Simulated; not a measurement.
A crystal relaxed with r2SCAN in a PAW code has space group Immm (No. 71) and a = 3.848 Å, b = 4.101 Å, c = 13.308 Å.

| atom | site | x | y | z |
| --- | --- | --- | --- | --- |
| Ba | 4i | 0.0000 | 0.0000 | 0.6454 |
| Pd | 2a | 0.0000 | 0.0000 | 0.0000 |
| Xx | 2d | 0.0000 | 0.5000 | 0.0000 |
| Xx | 4i | 0.0000 | 0.0000 | 0.8454 |

The r2SCAN gap is indirect, 0.29 eV (T to X), below the direct gap of 0.81 eV at X. HSE06 gives an indirect gap of 1.68 eV, from T to X; the least direct gap is 2.13 eV at X. Meshes: r2SCAN 10×10×10, HSE06 6×6×6.

Task: Which element is Xx?
A. S
B. O
C. Se
D. Te

Result: B. Xx is O: Ba2PdO3 (started from an entry of an open crystallographic database). Ba has 7 O at 2.66–2.81 Å; Pd has 4 O at 2.05–2.06 Å; O has 2 Pd at 2.05 Å and 4 Ba at 2.73 Å; O has 1 Pd at 2.06 Å and 5 Ba at 2.66–2.81 Å.

No spin polarisation and no zero-point or thermal motion.

The runs are scalar-relativistic, without spin-orbit coupling.

Time and hardware: 6 timed runs behind this (inputs of 6 atoms) needed 21 s to 2.8 min of wall time each (median 69 s), on 2 threads of AMD EPYC 7R13 (Zen 3), plus one NVIDIA H100 GPU for one of the runs. The hosts were shared, and the program was a development build.
